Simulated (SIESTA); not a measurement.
Crystal: SiRu.

```
Ru Si
1.0
     2.91612    0.00000    0.00000
     0.00000    2.91612    0.00000
     0.00000    0.00000    2.91612
Ru Si
1 1
Direct
  0.00000 0.00000 0.00000
  0.50000 0.50000 0.50000
```

The cell comes from a database or a generator and needn't be the stable form of this composition.

| Property | Result |
| --- | --- |
| Program | SIESTA 5.4.2 |
| Task | single point |
| Functional | PBE |
| Potentials or basis | PseudoDojo 0.4 standard (PBE files) |
| Basis | DZP (energy shift 0.002 Ry) |
| Grid cutoff | 800 Ry |
| Energy shift | 0.002 Ry |
| k mesh | 9 × 9 × 9 |
| Occupations | fermi-dirac, width 0.05 eV |
| Spin | no spin polarisation |

On this cell: pressure 7.1 GPa; largest force zero by symmetry; band gap on the k mesh none (metal or under the smearing width).

The same run follows on a disturbed copy (atoms moved at random, drawn with an rms of 0.05 Å):

```
Ru Si
1.0
     2.91612    0.00000    0.00000
     0.00000    2.91612    0.00000
     0.00000    0.00000    2.91612
Ru Si
1 1
Direct
  0.99324 0.98727 0.99249
  0.49619 0.51272 0.50974
```

Question: What changes?

Answer: The energy (extrapolated to zero smearing) moves by +11.5 meV/atom; pressure 8.0 GPa; largest force 0.516 eV/Å; band gap on the k mesh none (metal or under the smearing width).

Forces in eV/Å, atoms in the order of the input:
```
Ru   0.052  0.422  0.291
Si  -0.050 -0.425 -0.289
```

Stress tensor (GPa, compression positive):
```
8.09 0.22 0.11
0.22 7.85 1.01
0.11 1.01 7.98
```

Caveats: semicore shells carry a single zeta, which can move pressures by several GPa and volumes by a few percent; the basis of atomic orbitals isn't converged, which shifts pressures, moduli and gaps.

Time and hardware: of two timed runs behind this (PBE single point; inputs of 2 atoms), the shorter took 1.8 min of wall time and the longer 1.9 min, on one thread of Arm Neoverse V1. Launch command of the longer: `siesta < SiRu.fdf > SiRu.out 2>&1`. The hosts were shared with other jobs, which can slow a run.
